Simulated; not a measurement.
YbTl3:

```
Tl Yb
1.0
     4.61300    0.00000    0.00000
     0.00000    4.61300    0.00000
     0.00000    0.00000    4.61300
Tl Yb
3 1
Direct
  0.50000 0.50000 0.00000
  0.50000 0.00000 0.50000
  0.00000 0.50000 0.50000
  0.00000 0.00000 0.00000
```

```yaml
Program: an electronic-structure code
Task: single point
Functional: PBE
Potentials_or_basis: built-in PAW
Cutoff: "420 eV (not typed: the program's choice for these potentials)"
k_mesh: 6 × 6 × 6
Occupations: fermi-dirac, width 0.05 eV
Spin: collinear spin, ferromagnetic start
Starting_moments: "[0.0, 0.0, 0.0, 1.0] μB"
```

On this cell: pressure 7.3 GPa; largest force zero by symmetry; net moment 0.00 μB per cell; band gap on the k mesh none (metal or under the smearing width).

The same run follows on a disturbed copy (atoms moved at random, drawn with an rms of 0.05 Å):

```
Tl Yb
1.0
     4.61300    0.00000    0.00000
     0.00000    4.61300    0.00000
     0.00000    0.00000    4.61300
Tl Yb
3 1
Direct
  0.50653 0.49322 0.99246
  0.49527 0.99096 0.49369
  0.00764 0.48997 0.50507
  0.00549 0.99864 0.00235
```

Task: What does the disturbed cell give?

Result: The energy (extrapolated to zero smearing) moves by +3.1 meV/atom; pressure 7.3 GPa; largest force 0.216 eV/Å; net moment 0.00 μB per cell; band gap on the k mesh none (metal or under the smearing width).

Forces on the atoms (eV/Å):
```
Tl   0.045  0.050  0.127
Tl   0.211 -0.007  0.041
Tl  -0.144  0.098 -0.127
Yb  -0.111 -0.140 -0.042
```

Caveats: without U or exact exchange the f levels are misplaced, which can shift volumes; the starting moments weren't kept.

Timing: of two timed runs behind this (PBE single point; inputs of 4 atoms), the shorter took 9 s of wall time and the longer 75 s, on 2 threads of Arm Neoverse V1. Launch command: `dft run input.yaml --threads 2 --pin off --max-ram 5120MiB --backend cpu --events-out ev --progress --plain --runs-dir out`. The hosts were shared with other jobs. The program was a development build.
